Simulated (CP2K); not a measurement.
# SiC (Moissanite 3C) (Imm2) in CP2K: a series of runs

The runs below take SiC (Moissanite 3C) through single point, elastic constants, with PBE, PBEsol.

All numbers are computed with CP2K 2026.2; they aren't measurements. Logs are shortened: lines on timing, memory, paths and dates and some standing lists are left out, and cuts for length are marked.

**1. Starting point**

The structure is orthorhombic, space group Imm2 (No. 44). Conventional cell: a = 3.082 Å, b = 3.097 Å, c = 4.358 Å, α = 90.00°, β = 90.00°, γ = 90.00°. Si (site symmetry mm2) is surrounded by 4 C at 1.89 Å. C (site symmetry mm2) has 4 Si at 1.89 Å as nearest neighbours.

**2. Single point, PBE, 10.40 Å³/atom (strain 1 of 0.005)**

sic_elastic.inp reads:

```
&GLOBAL
  PROJECT sic_elastic
  RUN_TYPE ENERGY_FORCE
  PRINT_LEVEL LOW
&END GLOBAL
&FORCE_EVAL
  METHOD QS
  STRESS_TENSOR ANALYTICAL
  &DFT
    BASIS_SET_FILE_NAME BASIS_MOLOPT_UZH
    POTENTIAL_FILE_NAME POTENTIAL_UZH
    &MGRID
      CUTOFF 450
      REL_CUTOFF 60
      NGRIDS 4
    &END MGRID
    &QS
      METHOD GPW
      EPS_DEFAULT 1.0E-10
    &END QS
    &KPOINTS
      SCHEME MONKHORST-PACK 7 7 7
      GAMMA_CENTERED T
      SYMMETRY T
      SYMMETRY_BACKEND SPGLIB
    &END KPOINTS
    &SCF
      SCF_GUESS ATOMIC
      EPS_SCF 1.0E-6
      MAX_SCF 100
      ADDED_MOS 10
      CHOLESKY OFF
      EPS_EIGVAL 1.0E-7
      &DIAGONALIZATION ON
        ALGORITHM STANDARD
      &END DIAGONALIZATION
      &MIXING ON
        METHOD BROYDEN_MIXING
        ALPHA 0.4
        BETA 1.5
        NBUFFER 8
      &END MIXING
      &SMEAR ON
        METHOD FERMI_DIRAC
        ELECTRONIC_TEMPERATURE 580.23
      &END SMEAR
    &END SCF
    &XC
      &XC_FUNCTIONAL PBE
      &END XC_FUNCTIONAL
    &END XC
    &PRINT
      &KPOINTS ON
      &END KPOINTS
      &MULLIKEN ON
      &END MULLIKEN
      &MO ON
        ENERGIES T
        OCCUPATION_NUMBERS T
        &EACH
          QS_SCF 0
        &END EACH
        ADD_LAST NUMERIC
      &END MO
    &END PRINT
  &END DFT
  &SUBSYS
    &CELL
      A 3.0969792092 0.0000000000 0.0000000000
      B 1.5484896046 2.6687190748 0.0000000000
      C 1.5484896046 0.8895730249 2.5160924731
      PERIODIC XYZ
    &END CELL
    &COORD
      Si  0.0000000000 0.0000000000 0.0000000000
      C   4.6454688138 2.6687190748 1.8870693548
    &END COORD
    &KIND Si
      BASIS_SET TZVP-MOLOPT-PBE-GTH-q4
      POTENTIAL GTH-PBE-q4
    &END KIND
    &KIND C
      BASIS_SET TZVP-MOLOPT-PBE-GTH-q4
      POTENTIAL GTH-PBE-q4
    &END KIND
    &PRINT
      &ATOMIC_COORDINATES ON
      &END ATOMIC_COORDINATES
      &CELL ON
      &END CELL
    &END PRINT
  &END SUBSYS
  &PRINT
    &FORCES ON
    &END FORCES
    &STRESS_TENSOR ON
    &END STRESS_TENSOR
  &END PRINT
&END FORCE_EVAL
```

Potentials or basis: POTENTIAL_UZH Si GTH-PBE-q4, C GTH-PBE-q4; TZVP-MOLOPT-PBE-GTH basis.

Started as:

```console
OMP_NUM_THREADS=1 cp2k.psmp -i sic_elastic.inp -o sic_elastic.out
```

sic_elastic.out:

```text

 CP2K| version string:                                       CP2K version 2026.2
 CP2K| Input file name                                           sic_elastic.inp

 GLOBAL| Force Environment number                                              1
 GLOBAL| Basis set file name                                    BASIS_MOLOPT_UZH
 GLOBAL| Potential file name                                       POTENTIAL_UZH
 GLOBAL| MM Potential file name                                     MM_POTENTIAL
 GLOBAL| Coordinate file name                                      __STD_INPUT__
 GLOBAL| Method name                                                        CP2K
 GLOBAL| Project name                                                sic_elastic
 GLOBAL| Run type                                                   ENERGY_FORCE
 GLOBAL| FFT library                                                       FFTW3
[... 6 lines left out ...]
 GLOBAL| Total number of message passing processes                             1
 GLOBAL| Number of threads for this process                                    1
 GLOBAL| CPU model name                                                  UNKNOWN

 CELL| Volume [angstrom^3]:                                            20.795422
 CELL| Vector a [angstrom]:       3.097     0.000     0.000   |a| =     3.096979
 CELL| Vector b [angstrom]:       1.548     2.669     0.000   |b| =     3.085431
 CELL| Vector c [angstrom]:       1.548     0.890     2.516   |c| =     3.085431
 CELL| Angle (b,c), alpha [degree]:                                    59.917267
 CELL| Angle (a,c), beta  [degree]:                                    59.876106
 CELL| Angle (a,b), gamma [degree]:                                    59.876106
 CELL| Numerically orthorhombic:                                              NO
 CELL| Periodicity                                                           XYZ

 CELL_REF| Volume [angstrom^3]:                                        20.795422
 CELL_REF| Vector a [angstrom     3.097     0.000     0.000   |a| =     3.096979
 CELL_REF| Vector b [angstrom     1.548     2.669     0.000   |b| =     3.085431
 CELL_REF| Vector c [angstrom     1.548     0.890     2.516   |c| =     3.085431
 CELL_REF| Angle (b,c), alpha [degree]:                                59.917267
 CELL_REF| Angle (a,c), beta  [degree]:                                59.876106
 CELL_REF| Angle (a,b), gamma [degree]:                                59.876106
 CELL_REF| Numerically orthorhombic:                                          NO
 CELL_REF| Periodicity                                                       XYZ
[... 10 lines left out ...]

  Total number of            - Atomic kinds:                                   2
                             - Atoms:                                          2
                             - Shell sets:                                     2
                             - Shells:                                        14
                             - Primitive Cartesian functions:                  9
                             - Cartesian basis functions:                     36
                             - Spherical basis functions:                     34

  Maximum angular momentum of- Orbital basis functions:                        2
                             - Local part of the GTH pseudopotential:          2
                             - Non-local part of the GTH pseudopotential:      2

 MODULE QUICKSTEP: ATOMIC COORDINATES IN ANGSTROM

   Atom Kind Element         X             Y             Z       Z(eff)     Mass
      1    1 Si   14      0.000000      0.000000      0.000000   4.0000  28.0855
      2    2 C     6      4.645469      2.668719      1.887069   4.0000  12.0107

 SCF PARAMETERS         Density guess:                                    ATOMIC
[... 9 lines left out ...]
                        --------------------------------------------------------
                        level_shift [a.u.]:                             0.000000
                        added MOs                                        10    0
                        --------------------------------------------------------
                        Mixing method:                            BROYDEN_MIXING
                                                charge density mixing in g-space
                        --------------------------------------------------------
                        Smear method:                                FERMI_DIRAC
                        Electronic temperature [K]:                        580.2
                        Electronic temperature [a.u.]:                  1.84E-03
                        Accuracy threshold:                             1.00E-10
                        --------------------------------------------------------
                        No outer SCF

 *******************************************************************************
                                    Kpoints
 *******************************************************************************
 BRILLOUIN| K-point scheme                                        Monkhorst-Pack
 BRILLOUIN| K-Point grid                                             7    7    7
 BRILLOUIN| Gamma-centered k-point mesh                                     ON
 BRILLOUIN| K-point symmetry accuracy                               0.100000E-05
 BRILLOUIN| K-Point point group symmetrization                                ON
 BRILLOUIN| Symmetry backend                                             SPGLIB
 BRILLOUIN| Symmetry reduction method                                    SPGLIB
 BRILLOUIN| Wavefunction type                                            COMPLEX
 BRILLOUIN| List of Kpoints [2 Pi/Bohr]                                       64
 BRILLOUIN| Number           Weight            X              Y              Z
 BRILLOUIN|     1           0.01166       -0.42857       -0.42857       -0.42857
 BRILLOUIN|     2           0.02332       -0.42857       -0.42857       -0.28571
 BRILLOUIN|     3           0.02332       -0.42857       -0.42857       -0.14286
 BRILLOUIN|     4           0.01166       -0.42857       -0.42857        0.00000
 BRILLOUIN|     5           0.02332       -0.42857       -0.42857        0.14286
 BRILLOUIN|     6           0.02332       -0.42857       -0.42857        0.28571
[... 32 lines left out ...]
 BRILLOUIN|    39           0.02332       -0.14286       -0.42857        0.42857
 BRILLOUIN|    40           0.01166       -0.14286       -0.28571       -0.28571
 [... further k-points ...]
 *******************************************************************************

 Extrapolation method: initial_guess

 Number of electrons:                                                          8
 Number of occupied orbitals:                                                  4
 Number of molecular orbitals:                                                14

 Number of orbital functions:                                                 34
 Number of independent orbital functions:                                     34

 SCF WAVEFUNCTION OPTIMIZATION

  Step     Update method      Time    Convergence         Total energy    Change
  ------------------------------------------------------------------------------
     1 NoMix/Diag. 0.40E+00    2.5     0.79483544        -9.8715334221 -9.87E+00
     2 Broy./Diag. 0.40E+00    2.7     0.10796164        -8.9251039916  9.46E-01
     3 Broy./Diag. 0.40E+00    2.7     0.13095811        -9.3851541433 -4.60E-01
     4 Broy./Diag. 0.40E+00    2.7     0.02782632        -9.6250942591 -2.40E-01
     5 Broy./Diag. 0.40E+00    2.7     0.00685728        -9.6218267224  3.27E-03
     6 Broy./Diag. 0.40E+00    2.7     0.00262554        -9.6378326880 -1.60E-02
     7 Broy./Diag. 0.40E+00    2.7     0.00030731        -9.6432103353 -5.38E-03
     8 Broy./Diag. 0.40E+00    2.7     0.00047763        -9.6455194293 -2.31E-03
     9 Broy./Diag. 0.40E+00    2.7     0.00003303        -9.6458894538 -3.70E-04
    10 Broy./Diag. 0.40E+00    2.7     0.00005236        -9.6459631571 -7.37E-05
    11 Broy./Diag. 0.40E+00    2.8     0.00000772        -9.6459356096  2.75E-05
    12 Broy./Diag. 0.40E+00    2.8     0.00005260        -9.6459294635  6.15E-06
    13 Broy./Diag. 0.40E+00    2.8     0.00005123        -9.6459296140 -1.50E-07
    14 Broy./Diag. 0.40E+00    2.7     0.00000096        -9.6459278001  1.81E-06

  *** SCF run converged in    14 steps ***

  Electronic density on regular grids:         -7.9999999999        0.0000000001
  Core density on regular grids:                7.9999999989       -0.0000000011
  Total charge density on r-space grids:       -0.0000000010
  Total charge density g-space grids:          -0.0000000010

  Overlap energy of the core charge distribution:               0.00000000223034
  Self energy of the core charge distribution:                -23.59011436924540
  Core Hamiltonian energy:                                      6.45524911851791
  Hartree energy:                                              10.53373393044123
  Exchange-correlation energy:                                 -3.04479648203388
  Electronic entropic energy:                                  -0.00000000002561
  Fermi energy:                                                 0.32526860164869

  Total energy:                                                -9.64592780011541
  Total energy (extrapolated to T->0):                         -9.64592780010260

 MO| EIGENVALUES AND OCCUPATION NUMBERS FOR K POINT 1
 MO|
 MO|  Index      Eigenvalue [a.u.]        Eigenvalue [eV]             Occupation
 MO|      1              -0.158107              -4.302311               2.000000
 MO|      2              -0.000215              -0.005843               2.000000
 MO|      3               0.255793               6.960493               2.000000
 MO|      4               0.256740               6.986260               2.000000
 MO|      5               0.498527              13.565623               0.000000
 MO|      6               0.569163              15.487713               0.000000
 MO|      7               0.569785              15.504637               0.000000
 MO|      8               0.694625              18.901715               0.000000
 MO|      9               0.935826              25.465112               0.000000
 MO|     10               0.939474              25.564397               0.000000
 MO|     11               0.972580              26.465253               0.000000
 MO|     12               1.135636              30.902214               0.000000
 MO|     13               1.159446              31.550126               0.000000
 MO|     14               1.164244              31.680696               0.000000
 MO| Sum:                                                               8.000000
 MO| E(Fermi):            0.325269 a.u.          8.851009 eV
 MO| Band gap:            0.241787 a.u.          6.579363 eV
[... 255 lines left out ...]
 MO|      1              -0.126186              -3.433706               2.000000
 MO|      2               0.029620               0.805994               2.000000
 MO|      3               0.141384               3.847264               2.000000
 MO|      4               0.201780               5.490701               2.000000
 MO|      5               0.489925              13.331551               0.000000
 MO|      6               0.583182              15.869183               0.000000
 MO|      7               0.661823              18.009128               0.000000
 MO|      8               0.710908              19.344799               0.000000
 MO|      9               0.794888              21.630010               0.000000
 MO|     10               0.924005              25.143454               0.000000
 MO|     11               1.102703              30.006067               0.000000
 MO|     12               1.166791              31.750009               0.000000
 MO|     13               1.264665              34.413290               0.000000
 MO|     14               1.322861              35.996887               0.000000
 MO| Sum:                                                               8.000000
 MO| E(Fermi):            0.325269 a.u.          8.851009 eV
 MO| Band gap:            0.288146 a.u.          7.840849 eV

 [... the levels of further k-points ...]

 !-----------------------------------------------------------------------------!
                     Mulliken Population Analysis

 #  Atom  Element  Kind  Atomic population                           Net charge
       1     Si       1          3.602890                              0.397110
       2     C        2          4.397110                             -0.397110
 # Total charge                              8.000000                  0.000000

 !-----------------------------------------------------------------------------!

 ENERGY| Total FORCE_EVAL ( QS ) energy [hartree]             -9.645927064265608

 FORCES| Atomic forces [hartree/bohr]
 FORCES|   Atom     x               y               z               |f|
 FORCES|      1  8.72130530E-10 -6.13866455E-04 -4.34069213E-04   7.51829839E-04
 FORCES|      2 -1.08793977E-09  5.95737998E-04  4.21316382E-04   7.29665167E-04
 FORCES| Sum    -2.15809245E-10 -1.81284573E-05 -1.27528310E-05
 FORCES| Total atomic force                                       2.21647392E-05

 STRESS| Analytical stress tensor [bar]
 STRESS|                        x                   y                   z
 STRESS|      x        2.08638548052E+02   1.04372149682E-01   1.42323802054E-01
 STRESS|      y        1.04372149682E-01   2.24870654382E+04  -3.30014283261E+03
 STRESS|      z        1.42323802054E-01  -3.30014283261E+03   2.48210423041E+04
 STRESS| 1/3 Trace                                             1.58389154301E+04
 STRESS| Determinant                                           1.14179835558E+11

 STRESS| Eigenvectors and eigenvalues of the analytical stress tensor [bar]
 STRESS|                        1                   2                   3
 STRESS| Eigenvalues   2.08638546531E+02   2.01536532215E+04   2.71544545224E+04
 STRESS|      x           0.999999999963      0.000008392503      0.000002076478
 STRESS|      y          -0.000005653782      0.816513044347     -0.577326985666
 STRESS|      z          -0.000006540689      0.577326985633      0.816513044364
```

Run time: 45 s. Hardware: 1 thread of Arm Neoverse V1, shared host; peak memory 0.24 GiB.

What came out:

```yaml
Free_energy: -262.4790 eV
Pressure: 1.6 GPa
Largest_force: 0.039 eV/Å
Band_gap_on_the_k_mesh: 1.78 eV, indirect (least direct gap 4.84 eV)
Mulliken_charges: Si +0.40; C -0.40 e
```

Caveat: Mulliken charges move with the basis; an odd mesh through Γ misses points on the zone boundary, where band edges often lie; the basis of atomic orbitals isn't converged, which shifts pressures, moduli and gaps.

**3. Single point, PBE, 10.29 Å³/atom (strain 1 of -0.005)**

Edit sic_elastic.inp of step 2 so:

```diff
@@ -11,2 +11,3 @@
     POTENTIAL_FILE_NAME POTENTIAL_UZH
+    WFN_RESTART_FILE_NAME previous-RESTART.kp
     &MGRID
@@ -27,3 +28,3 @@
     &SCF
-      SCF_GUESS ATOMIC
+      SCF_GUESS RESTART
       EPS_SCF 1.0E-6
@@ -68,5 +69,5 @@
     &CELL
-      A 3.0969792092 0.0000000000 0.0000000000
-      B 1.5484896046 2.6687190748 0.0000000000
-      C 1.5484896046 0.8895730249 2.5160924731
+      A 3.0661634956 0.0000000000 0.0000000000
+      B 1.5330817478 2.6687190748 0.0000000000
+      C 1.5330817478 0.8895730249 2.5160924731
       PERIODIC XYZ
@@ -75,3 +76,3 @@
       Si  0.0000000000 0.0000000000 0.0000000000
-      C   4.6454688138 2.6687190748 1.8870693548
+      C   4.5992452434 2.6687190748 1.8870693548
     &END COORD
```

Potentials or basis: POTENTIAL_UZH Si GTH-PBE-q4, C GTH-PBE-q4; TZVP-MOLOPT-PBE-GTH basis.

Started as:

```console
OMP_NUM_THREADS=1 cp2k.psmp -i sic_elastic.inp -o sic_elastic.out
```

It took 34 s on 1 thread of Arm Neoverse V1, shared host; peak memory 0.24 GiB.

It converged, with:

- Free energy: -262.4755 eV
- Pressure: 3.8 GPa
- Largest force: 0.041 eV/Å
- Band gap on the k mesh: 1.78 eV, indirect (least direct gap 4.84 eV)
- Mulliken charges: Si +0.39; C -0.39 e

Caveat: Mulliken charges move with the basis; an odd mesh through Γ misses points on the zone boundary, where band edges often lie; the basis of atomic orbitals isn't converged, which shifts pressures, moduli and gaps.

**4. Single point, PBE, 10.40 Å³/atom (strain 2 of 0.005)**

Edit sic_elastic.inp of step 3 so:

```diff
@@ -69,5 +69,5 @@
     &CELL
-      A 3.0661634956 0.0000000000 0.0000000000
-      B 1.5330817478 2.6687190748 0.0000000000
-      C 1.5330817478 0.8895730249 2.5160924731
+      A 3.0815713524 0.0000000000 0.0000000000
+      B 1.5407856762 2.6820626702 0.0000000000
+      C 1.5407856762 0.8940208900 2.5160924731
       PERIODIC XYZ
@@ -76,3 +76,3 @@
       Si  0.0000000000 0.0000000000 0.0000000000
-      C   4.5992452434 2.6687190748 1.8870693548
+      C   4.6223570286 2.6820626702 1.8870693548
     &END COORD
```

Started as:

```console
OMP_NUM_THREADS=1 cp2k.psmp -i sic_elastic.inp -o sic_elastic.out
```

It took 35 s on 1 thread of Arm Neoverse V1, shared host; peak memory 0.25 GiB.

Results (log left out):

| Item | Value |
| --- | --- |
| Free energy | -262.4790 eV |
| Pressure | 1.6 GPa |
| Largest force | 0.038 eV/Å |
| Band gap on the k mesh | 1.79 eV, indirect (least direct gap 4.85 eV) |
| Mulliken charges | Si +0.40; C -0.40 e |

Caveat: Mulliken charges move with the basis; an odd mesh through Γ misses points on the zone boundary, where band edges often lie; the basis of atomic orbitals isn't converged, which shifts pressures, moduli and gaps.

**5. Single point, PBE, 10.29 Å³/atom (strain 2 of -0.005)**

Edit sic_elastic.inp of step 4 so:

```diff
@@ -70,4 +70,4 @@
       A 3.0815713524 0.0000000000 0.0000000000
-      B 1.5407856762 2.6820626702 0.0000000000
-      C 1.5407856762 0.8940208900 2.5160924731
+      B 1.5407856762 2.6553754794 0.0000000000
+      C 1.5407856762 0.8851251598 2.5160924731
       PERIODIC XYZ
@@ -76,3 +76,3 @@
       Si  0.0000000000 0.0000000000 0.0000000000
-      C   4.6223570286 2.6820626702 1.8870693548
+      C   4.6223570286 2.6553754794 1.8870693548
     &END COORD
```

Started as:

```console
OMP_NUM_THREADS=1 cp2k.psmp -i sic_elastic.inp -o sic_elastic.out
```

Run time: 38 s. Hardware: 1 thread of Arm Neoverse V1, shared host; peak memory 0.25 GiB.

It converged, with:

| Item | Value |
| --- | --- |
| Free energy | -262.4756 eV |
| Pressure | 3.8 GPa |
| Largest force | 0.042 eV/Å |
| Band gap on the k mesh | 1.77 eV, indirect (least direct gap 4.86 eV) |
| Mulliken charges | Si +0.39; C -0.39 e |

Caveat: Mulliken charges move with the basis; an odd mesh through Γ misses points on the zone boundary, where band edges often lie; the basis of atomic orbitals isn't converged, which shifts pressures, moduli and gaps.

(Continued in part 2 of 3.)
